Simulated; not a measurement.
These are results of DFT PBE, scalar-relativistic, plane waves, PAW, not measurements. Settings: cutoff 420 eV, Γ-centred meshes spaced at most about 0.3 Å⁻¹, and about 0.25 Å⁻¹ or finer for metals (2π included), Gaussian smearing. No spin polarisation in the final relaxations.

These are static total energies at zero pressure.

Compare these two cells of GePd₂, each relaxed at this level.

A.

```
Ge Pd
1.0
     4.16968    0.00000    0.00000
    -2.08484    3.61105    0.00000
     0.00000    0.00000    3.12746
Ge Pd
1 2
Direct
  0.00000 0.00000 0.50000
  0.33333 0.66667 0.75570
  0.66667 0.33333 0.24430
```

B.

```
Ge Pd
1.0
     0.00000    2.93713    2.93713
     2.93713    0.00000    2.93713
     2.93713    2.93713    0.00000
Ge Pd
1 2
Cartesian
  2.9371 2.9371 2.9371
  1.4686 1.4686 1.4686
  4.4057 4.4057 4.4057
```

Question: Which would you expect to be lower, and how large is the difference?

Answer: A is lower, by 7 meV/atom. A has space group P-3m1 (No. 164), 15.7 Å³/atom and no gap on its mesh; B has the fluorite type, space group Fm-3m (No. 225), 16.9 Å³/atom and no gap. Counting Ge atoms around Pd (those within 1.25 times the shortest such distance or 1.15 times the sum of covalent radii, 1.27 where that leaves under three), A has Pd 3 and B has Pd 4. The denser one is the lower, and pressure would at first widen the difference. In A, Ge is surrounded by 6 Pd at 2.54 Å; Pd has 3 Ge at 2.54 Å, 6 Pd at 2.85–2.89 Å and 2 Pd at 3.13 Å. In B, Ge has 8 Pd at 2.54 Å; Pd is surrounded by 4 Ge at 2.54 Å and 6 Pd at 2.94 Å. Both come from invented guesses. A third cell relaxed alike, in P-62m (a Materials Project cell), lies 88 meV/atom below the lower of the two.

The k mesh leaves some 4 meV/atom of noise in the energy of each metallic cell. Cells relaxed within their symmetry can be saddle points.

Cost: 3 of the runs behind this (PBE cell relaxation; inputs of 3 to 9 atoms) needed 41 s to 5.1 min of wall time each, on one thread of Arm Neoverse V2. Launch command: `dft run input.yaml --threads 1 --pin off --max-ram 2560MiB --backend cpu --events-out ev --progress --plain --runs-dir out`. The hosts were shared, and the program was a development build.
